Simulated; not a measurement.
NaVN₂ — 51V NMR of the central transition

Cell: a computed structure from the Materials Project (it need not be an observed phase), its atoms then relaxed with PBE in this cell.

```cif
data_NaVN2
_symmetry_space_group_name_H-M 'Cmce'
_symmetry_Int_Tables_number 64
_cell_length_a 5.8169
_cell_length_b 11.7834
_cell_length_c 6.8007
_cell_angle_alpha 90.000
_cell_angle_beta 90.000
_cell_angle_gamma 90.000
loop_
_atom_site_label
_atom_site_type_symbol
_atom_site_symmetry_multiplicity
_atom_site_Wyckoff_symbol
_atom_site_fract_x
_atom_site_fract_y
_atom_site_fract_z
Na Na 8 f 0.0000 0.1766 0.5712
V V 8 f 0.0000 0.4293 0.6442
N9 N 8 f 0.0000 0.0821 0.8820
N13 N 8 e 0.2500 0.8619 0.7500
```

One atom of each set is listed; the run and its k-mesh use a cell of 16 atoms with edges of 6.57, 6.57, 6.80 Å.

All values are calculated (DFT, PBE, plane waves and PAW, scalar-relativistic, 420 eV cutoff, Γ-centred 6×6×4 k-points, Fermi–Dirac smearing 0.02 eV), not measured.

51V has I = 7/2 and Q = -52.00 mb (Pyykkö 2018); at 21.1 T its Larmor frequency is ν₀ = 236.6 MHz. Only the quadrupole interaction is simulated: positions count from each site's isotropic chemical shift, and J coupling is left out, as are shift anisotropy and dipolar coupling, which fast spinning averages.

Simulated pattern of one V site (fast magic-angle spinning, Gaussian broadening 0.09 kHz):

offset (kHz), height and a bar:
```
   -2.465          0 
   -2.381          2 
   -2.297         11 ###
   -2.213         15 #####
   -2.128         16 #####
   -2.044         17 #####
   -1.960         17 #####
   -1.876         18 ######
   -1.792         19 ######
   -1.708         21 ######
   -1.624         22 #######
   -1.539         24 #######
   -1.455         26 ########
   -1.371         35 ##########
   -1.287         62 ###################
   -1.203         89 ###########################
   -1.119        100 ##############################
   -1.035         71 #####################
   -0.950         55 #################
   -0.866         47 ##############
   -0.782         42 #############
   -0.698         38 ###########
   -0.614         35 ##########
   -0.530         32 ##########
   -0.446         30 #########
   -0.361         28 #########
   -0.277         27 ########
   -0.193         26 ########
   -0.109         24 #######
   -0.025         17 #####
    0.059          2 #
    0.143          0
```

(1) Which |C_Q| and η does the pattern imply?

Results:

(1) The pattern spans 2.34 kHz before broadening and its centre of gravity is at -1.06 kHz, which fixes P_Q; the places of the horns and steps fix η. That gives P_Q = 9.93 MHz, |C_Q| = 8.64 MHz and η = 0.98. The sign of C_Q can't be read from the pattern.

The relaxation (3 steps) took 38 s of wall time (38 s of CPU time) and 0.96 GiB at its peak, on 1 thread of AMD EPYC 9R45 96-Core Processor (Zen 5) (x86_64; 32 cores open to the job, memory cap 2.5 GiB, no GPU), a shared host with a load of 0.4 a core.
